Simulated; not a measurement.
**BaSrO2: computed properties**

Theory: DFT PBE, scalar-relativistic, plane waves, PAW.

Plane waves to 420 eV, a k mesh through Γ of 8×8×6 on the computed 4-atom cell and Gaussian smearing (0.02 eV); no spin polarisation.

The structure is relaxed at this level of theory with its symmetry kept. Whether it is the stable form of this composition wasn't checked.

```yaml
crystal:
  lattice:
    - [3.82248, 0.00000, 0.00000]
    - [0.00000, 3.82248, 0.00000]
    - [0.00000, 0.00000, 5.39868]
  atoms:
    - { symbol: Ba, position: [0.50000, 0.50000, 0.50000] }
    - { symbol: Sr, position: [0.00000, 0.00000, 0.00000] }
    - { symbol: O, position: [0.50000, 0.50000, 0.00000] }
    - { symbol: O, position: [0.00000, 0.00000, 0.50000] }
```

```json
{
 "Space group": "P4/mmm (No. 123)",
 "Volume per atom": "19.72 Å³",
 "Formation energy from the elements' standard states (uncorrected)": "-2.575 eV/atom",
 "Kohn–Sham band gap": "2.29 eV, indirect from M to Γ",
 "Löwdin character of the top 1 eV of the valence band": "O 2p 90 %, unprojected 4 %",
 "Electron masses at the edge by Cartesian direction of the standard setting (m_e; degenerate bands sorted by energy; no spin-orbit coupling)": "x: 0.40; y: 0.40; z: 1.3",
 "Hole masses at the edge by Cartesian direction of the standard setting (m_e; degenerate bands sorted by energy; no spin-orbit coupling)": "x: 0.70, 0.62; y: 0.70, 0.62; z: 6.1, 6.1",
 "Bulk modulus": "75 GPa",
 "Its pressure derivative": "4.5",
 "Electronic dielectric constant xx, yy, zz of the standard setting (independent particles)": "4.2, 4.2, 4.2",
 "Bader charges (e)": "Ba (1 in the cell) 1.41, Sr (1 in the cell) 1.51, O (1 in the cell) -1.48, O (1 in the cell) -1.45"
}
```

Spin-orbit coupling is left out, which matters for the bands of heavy elements.

Time and hardware: 14 of the runs behind this took 2.9 s to 1.9 min of wall time each (median 15 s), on one thread of Arm Neoverse V1 (where recorded). For example: PBE fixed-volume relaxation (7 runs), 12 to 16 s each; PBE single point, 37 s; PBE cell relaxation, 49 s. Launch command of the longest: `dft run input.yaml --threads 1 --pin off --max-ram 2560MiB --backend cpu --events-out ev --progress --plain --runs-dir out`. This isn't a like-for-like benchmark. Some hosts were shared with other jobs. The program was a development build.
